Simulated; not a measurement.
## EuP (Fm-3m): couplings from the magnetic force theorem

The geometry is a structure from the Materials Project, held fixed and not relaxed.

Settings: LDA, 8×8×8 k mesh, Fermi–Dirac smearing of 0.05 eV. AE-PAW is all-electron PAW on datasets made for the crystal. Site moments are integrated in spheres about the atoms.

The run was typed so:

```yaml
crystal:
  lattice:
    - [0.0, 2.9580733393, 2.9580733393]
    - [2.9580733393, 0.0, 2.9580733393]
    - [2.9580733393, 2.9580733393, 0.0]
  atoms:
    - { symbol: Eu, position: [0.0, 0.0, 0.0], spin: 6.4 }
    - { symbol: P, position: [0.5, 0.5, 0.5], spin: -0.2 }
magnetization:
  spin_polarized: true
kpoints:
  mp_grid: { grid: [8, 8, 8] }
  band_path:
    path:
      - [0.0, 0.0, 0.0]
      - [0.5, 0.0, 0.5]
      - [0.625, 0.25, 0.625]
      - [0.375, 0.375, 0.75]
      - [0.0, 0.0, 0.0]
      - [0.5, 0.5, 0.5]
      - [0.5, 0.25, 0.75]
      - [0.5, 0.0, 0.5]
    npoints: 8
scf:
  occupations: { method: fermi_dirac, width: 0.05 }
hamiltonian:
  xc: lda
  pseudopotentials: { kind: all_electron, datasets: crystal }
output:
  eigenvalues: false
  eigenstates:
    nscf_kmesh: { grid: [8, 8, 8] }
    top_band: c34
    exchange_couplings: { magnetic: [{ species: Eu }] }
```

Command: `dft run input.yaml --threads 2 --pin off --max-ram 5120MiB --backend cpu --events-out ev --progress --plain --runs-dir out`

Site moments (μB): Eu1 6.41, P2 -0.20. Cell moment 6.27 μB.

Couplings come from the force theorem (directions of the magnetic atoms constrained, all else relaxed) on a 8×8×8 mesh, with E = −Σ J e_i·e_j over ordered pairs of unit vectors, so positive J favours parallel moments.

```csv
pair,count,J AE-PAW (meV),"J, frozen-core files (meV)"
Eu1–Eu at 4.18 Å,12,+1.48,+1.52
Eu1–Eu at 5.92 Å,6,-1.53,-1.50
Eu1–Eu at 7.25 Å,24,+0.08,+0.08
Eu1–Eu at 8.37 Å,12,-0.39,-0.39
Eu1–Eu at 9.35 Å,24,-0.45,-0.46
Eu1–Eu at 10.25 Å,8,-0.05,-0.05
Eu1–Eu at 11.07 Å,48,0.00,0.00
Eu1–Eu at 11.83 Å,6,+0.09,+0.08
"Eu1–Eu at 12.55 Å, set 1",24,+0.02,+0.02
"Eu1–Eu at 12.55 Å, set 2",12,-0.07,-0.07
Eu1–Eu at 13.23 Å,24,+0.02,+0.02
Eu1–Eu at 13.87 Å,24,+0.02,+0.02
```

Pairs at one distance with different couplings are listed as sets.

The program reports that this state isn't the lowest of its own couplings. The gain of the softest rotation is smaller than what its band sum leaves out of a whole turn, though, so more bands could change its sign.

The couplings come from one mesh, and their convergence in k wasn't tested.

Without U a semilocal functional puts the f levels too near the Fermi level, which can change moments and the order of magnetic states; site and cell moments are spin moments. Spin–orbit coupling is left out although heavy atoms are present. With open f shells a run can end in a state that isn't the lowest. The program couldn't verify every level among the many empty bands that the force theorem sums over. These are results for the start and cell typed. The real compound can order otherwise, in a larger cell, or not at all, since semilocal functionals without spin fluctuations often overstate magnetism; near a collapse of the moment, mesh and smearing move it by tens of per cent.

Time and hardware: of two timed runs behind this (inputs of 2 atoms), the shorter needed 33 s of wall time and the longer 38 s, on 2 threads of Arm Neoverse V2. The hosts were shared, and the program was a development build.
